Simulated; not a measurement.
# ZrPbO3 (Pm-3m): further runs, part 2 of 2

The steps go on from the part before.

## Step 4: Single point, PBE

Input file input.yaml:

```yaml
crystal:
  lattice:
    - [4.208933, 0.0, 0.0]
    - [0.0, 4.208933, 0.0]
    - [0.0, 0.0, 4.208933]
  atoms:
    - { symbol: Pb, position: [0.5, 0.5, 0.5] }
    - { symbol: Zr, position: [0.0, 0.0, 0.0] }
    - { symbol: O, position: [0.0, 0.5, 0.0] }
    - { symbol: O, position: [0.0, 0.0, 0.5] }
    - { symbol: O, position: [0.5, 0.0, 0.0] }
hamiltonian:
  xc: pbe
  pseudopotentials: { kind: paw }
kpoints:
  mp_grid: { grid: [6, 6, 6] }
scf:
  occupations: { method: gaussian, width: 0.011 }
output:
  forces: true
  stress: true
  eigenvalues: true
```

Potentials or basis: built-in PAW.

Command:

```bash
$ dft run input.yaml --threads 2 --pin off --max-ram 5632MiB --backend cpu --events-out ev --progress --plain --runs-dir out
```

Standard output:

```text
Warning: RAYON_NUM_THREADS=2 ignored (pool sized by the plan → 2); use --threads N
Engine: dft, x86_64-unknown-linux-gnu
Pseudopotentials: kind: paw
Pseudopotential: Pb, paw, valence charge 14, recommended cutoff 420 eV (normal), Pb.paw
Pseudopotential: Zr, paw, valence charge 12, recommended cutoff 420 eV (normal), Zr.paw
Pseudopotential: O, paw, valence charge 6, recommended cutoff 420 eV (normal), O.paw
Functional definition: PBE
  parameter kappa = 0.804
  parameter beta = 0.06672455060314922
  exchange = pbe_x(kappa = kappa, mu = beta*pi^2/3)
  correlation = pbe_c(beta = beta)
Crystal: 5 atoms, lattice volume = 74.562 Å³
Basis set: ecut = 420 eV, 1419 PW (Γ), exchange–correlation on 60×60×60 points (8 copies of the dense FFT grid, shifted against one another)
Bands: 27, of which v1, the nominal top of the filled ones, is band 22 counted from 1 (21 counted from 0)
Symmetry: 48 space group operations
Space group: Pm-3m (ITA 221), of the structure as read, at distance tolerance 4.2e-5 Å
k-points: 20 of 216
Non-local potential: Pb, projectors of the file, l = 0: 2, l = 1: 2, l = 2: 2, l = 3: 2
Non-local potential: Zr, projectors of the file, l = 0: 3, l = 1: 2, l = 2: 2, l = 3: 2
Non-local potential: O, projectors of the file, l = 0: 2, l = 1: 2, l = 2: 1
PAW form: soft (Blöchl's): semilocal exchange-correlation on the pseudo side does not see the compensation charge
PAW one-centre angular grid: Pb, 590 points (default); XC on 64 Gauss nodes
PAW one-centre angular grid: Zr, 590 points (default); XC on 64 Gauss nodes
[... 25 lines left out ...]
  E_nonlocal   = 569.011028
  E_hartree    = 914.172568
  E_xc         = -605.792469
  E_vxc        = -607.946642  (∫ρ·V_xc dr)
  E_paw        = -13827.809845  (= ΣΔE_a)
  E_vpaw       = -512.769920  (= ΣTr[D̂ρ^β])
  E_aug_tail   = 0.007397  (compensation charges beyond the density's cutoff)
  E_ewald      = -3423.636094
  E_smearing   = -0.000000  (= −TS)
  E_closure    = -0.000000  (closes the sum)
  Σ components = -17797.248417   (vs F -17797.248417, Δ=0.00e0)
--- Forces (eV/Å), atoms counted from 1 ---
  atom   1  Pb     0.00000000    -0.00000000    -0.00000000
  atom   2  Zr    -0.00000000     0.00000000     0.00000000
  atom   3  O      0.00000000     0.00000000    -0.00000000
  atom   4  O      0.00000000     0.00000000     0.00000000
  atom   5  O      0.00000000    -0.00000000    -0.00000000
  max |Σ_I F_I| component: 4.48e-29 eV/Å
--- Stress (GPa, compression-positive) ---
       -2.426825       0.000000       0.000000
        0.000000      -2.426825       0.000000
        0.000000       0.000000      -2.426825
  P = ⅓ Tr σ = -2.4268 GPa (-24.268 kbar)
--- Band table (eV; the first three rows and the last of 20) ---
  k-point 0: bands = ["-38.0570", "-16.1868", "-16.1868", "-16.1868", "-7.5433", "-7.2163", "-7.2163", "-6.7700", "-6.7700", "-6.7700", "-6.5659", "-6.5659", "2.7902", "6.6745", "6.6745", "6.6745", "8.1685", "8.1685", "8.1685", "8.6480", "8.6480", "8.6480", "12.7310", "12.7310", "12.7310", "15.2689"]
  k-point 1: bands = ["-38.0563", "-16.2470", "-16.1854", "-16.1854", "-7.4472", "-7.1765", "-7.1032", "-6.7739", "-6.7739", "-6.7696", "-6.6073", "-6.5129", "2.5975", "6.7066", "6.7066", "6.7504", "7.9916", "7.9916", "8.1080", "8.1217", "8.6093", "8.6093", "12.7423", "13.2040", "13.2040", "14.0491"]
  k-point 2: bands = ["-38.0549", "-16.3625", "-16.1827", "-16.1827", "-7.3298", "-7.0708", "-6.9050", "-6.7818", "-6.7818", "-6.7688", "-6.7162", "-6.2773", "2.2675", "5.9365", "6.7445", "6.7445", "7.6898", "7.6898", "7.9927", "8.4100", "8.6103", "8.6103", "12.3181", "12.7653", "13.8992", "13.8992"]
  k-point 19: bands = ["-38.0486", "-16.4035", "-16.4035", "-16.4035", "-6.9588", "-6.9588", "-6.9588", "-6.7465", "-6.7465", "-5.8949", "-5.8949", "-5.8949", "3.0670", "4.8136", "4.8136", "4.8136", "5.3648", "5.3648", "5.6365", "9.0930", "9.0930", "9.0930", "14.5448", "14.5448", "14.5448", "15.9823"]
```

Run time: 1.6 s. Hardware: 2 threads of Intel Xeon at 2.70GHz, shared host; peak memory 0.4 GiB.

Results:

- Free energy: -17797.2484 eV
- Pressure: -2.4 GPa
- Band gap on the k mesh: 2.29 eV, indirect (least direct gap 2.43 eV)

Caveat: the pressure holds a Pulay correction of +0.5 GPa for the finite cutoff; spin-orbit coupling is left out, which as a rule narrows the gap of such compounds by several tenths of an eV. A k mesh can miss the band edges.

## Step 5: Relaxation of cell and atoms, PBE

Edit input.yaml of step 4 so:

```diff
@@ -17,3 +17,3 @@
 scf:
-  occupations: { method: gaussian, width: 0.011 }
+  occupations: { method: fermi_dirac, width: 0.05 }
 output:
@@ -22 +22,5 @@
   eigenvalues: true
+relax:
+  f_tol: 0.01
+  max_steps: 40
+  cell: { stress_tol: 0.05 }
```

Command:

```bash
$ dft run input.yaml --threads 2 --pin off --max-ram 5632MiB --backend cpu --events-out ev --progress --plain --runs-dir out
```

Run time: 9.8 s. Hardware: 2 threads of Intel Xeon at 2.70GHz, shared host; peak memory 0.42 GiB.

It converged, with:

- Free energy: -17797.2576 eV
- Relaxed volume: 14.67 Å³/atom
- Relaxed cell: a = 4.186 Å, b = 4.186 Å, c = 4.186 Å, α = 90.00°, β = 90.00°, γ = 90.00°
- Space group after relaxing (to 0.05 Å): Pm-3m (No. 221)
- Energy gained by relaxing: 1.8 meV/atom
- Ionic steps: 6
- Pressure after relaxing: 0.0 GPa
- Band gap on the k mesh: 2.33 eV, indirect (least direct gap 2.44 eV)

Step by step:
```tsv
step	energy change (eV)	largest force (eV/Å)	volume (Å³)
1	0.0000	0.0000	74.56
2	-0.0121	0.0000	72.84
3	-0.0125	0.0000	73.42
4	-0.0092	0.0000	73.42
5	-0.0094	0.0000	73.37
6	-0.0091	0.0000	73.37
```

Final structure:
```yaml
crystal:
  lattice:
    - [4.18641, 0.00000, 0.00000]
    - [0.00000, 4.18641, 0.00000]
    - [0.00000, 0.00000, 4.18641]
  atoms:
    - { symbol: Pb, position: [0.50000, 0.50000, 0.50000] }
    - { symbol: Zr, position: [0.00000, 0.00000, 0.00000] }
    - { symbol: O, position: [0.00000, 0.50000, 0.00000] }
    - { symbol: O, position: [0.00000, 0.00000, 0.50000] }
    - { symbol: O, position: [0.50000, 0.00000, 0.00000] }
```

Levels at points of the mesh, in eV from the valence-band top:
```
              k point  band 20  band 21  band 22  band 23  band 24  band 25
   (0.00, 0.00, 0.00)    -0.44    -0.44    -0.44     3.67     3.67     3.67
  (0.00, 0.00, -0.50)    -0.47    -0.47    -0.10     2.33     3.72     4.98
 (0.00, -0.50, -0.50)    -1.63    -0.84     0.00     4.26     4.34     4.34
(-0.50, -0.50, -0.50)    -0.02    -0.02    -0.02     5.53     5.53     5.53
```

Caveat: the plane-wave basis is chosen anew once the cell has moved, so the energies of steps on either side of that aren't comparable; the pressure holds a Pulay correction of +0.5 GPa for the finite cutoff; spin-orbit coupling is left out, which as a rule narrows the gap of such compounds by several tenths of an eV. Expect the measured gap to be larger: semilocal functionals such as PBE lack the derivative discontinuity.

## Step 6: Summary

| task | level | cell | smearing | gap on the mesh (eV) | pressure (GPa) | relaxed volume (Å³/atom) |
| --- | --- | --- | --- | --- | --- | --- |
| relaxation of cell and atoms | PBE+D3(BJ) | relaxed | fermi-dirac 0.05 eV | 2.38 | 0.0 | 14.43 |
| relaxation of cell and atoms | PBE+D4 | relaxed | fermi-dirac 0.05 eV | 2.38 | 0.0 | 14.44 |
| single point | PBE | as given | gaussian 0.011 eV | 2.29 | -2.4 | - |
| relaxation of cell and atoms | PBE | relaxed | fermi-dirac 0.05 eV | 2.33 | 0.0 | 14.67 |

Alike in all rows: potentials or basis built-in PAW; no spin polarisation; k mesh 6 × 6 × 6; cutoff (eV) 420.

Caveats: spin-orbit coupling is left out, which as a rule narrows the gap of such compounds by several tenths of an eV; the plane-wave basis is chosen anew once the cell has moved, so the energies of steps on either side of that aren't comparable (some runs).

Total energies depend on the potentials used, so only differences within one code and one set of settings carry meaning.
